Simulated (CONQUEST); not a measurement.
Runs of CONQUEST 1.3 on ZnO (zincite). All rows change the cell; the cell of one of them follows. The typed cell holds 8 atoms: a = 3.293 Å, b = 5.188 Å, c = 5.572 Å, α = 90.00°, β = 90.00°, γ = 90.00°. 

```csv
task,level,potentials or basis,cell,k mesh,smearing,optimiser,max steps of the ions,SCF tolerance,other keys,gap on the mesh (eV),pressure (GPa),largest force (eV/Å)
relaxation of the atoms,PBEsol,"PseudoDojo NC PBEsol, SZP, multi-site functions of range 6.5 bohr, grid cutoff 120 Ha",atoms relaxed from: edges of the box strained at random at fixed volume,5 × 4 × 3,fermi-dirac 0.1 eV,sqnm,30,1e-07,-,0.78,4.4,0.02
single point,revPBE,"PseudoDojo NC PBE, DZ, grid cutoff 120 Ha",volume scaled by 1.04,7 × 4 × 4,methfessel-paxton of order 2 0.2 eV,-,-,1e-06,-,0.82,(a),0.08
density of states,SOGGA,"PseudoDojo NC PBEsol, DZP, grid cutoff 150 Ha",volume scaled by 0.92,6 × 4 × 4,fermi-dirac 0.027 eV,-,-,1e-06,-,0.90,-,-
single point,LDA,"PseudoDojo NC LDA, DZP, grid cutoff 250 Ha",edges of the box strained at random at fixed volume,8 × 5 × 5,methfessel-paxton of order 2 0.2 eV,-,-,1e-06,SC.MaxPulay = 12; SC.AbsResidual = T; SC.LinearMixingFactor = 0.7,0.77,-2.8,0.33
```

Alike in all rows: no spin polarisation.

Q: Estimate the missing entries.

A: (a) -0.9.

Caveats: the basis of atomic orbitals isn't converged, which shifts pressures, moduli and gaps; the atomic basis is small (some runs); an odd mesh through Γ misses points on the zone boundary, where band edges often lie (some runs); the potentials were made for another functional, which shifts forces and pressure (some runs); multi-site functions contract the basis, which raises the energy a little and makes forces and stress less exact (some runs); the box holds several primitive cells, so bands are folded and the points are those of the box's own zone (some runs).

Runs at the PBE level aren't shown here.

Time and hardware: 4 timed runs behind this needed 46 s to 4.9 min of wall time each, on one thread of Intel Xeon Platinum 8488C (Sapphire Rapids). Among them: revPBE single point, 46 s; LDA single point, 2.1 min; PBEsol relaxation, 4.9 min. Launch command of the longest: `OMP_NUM_THREADS=1 Conquest`. The times give a sense of scale, and aren't a controlled comparison. The hosts were shared with other jobs.
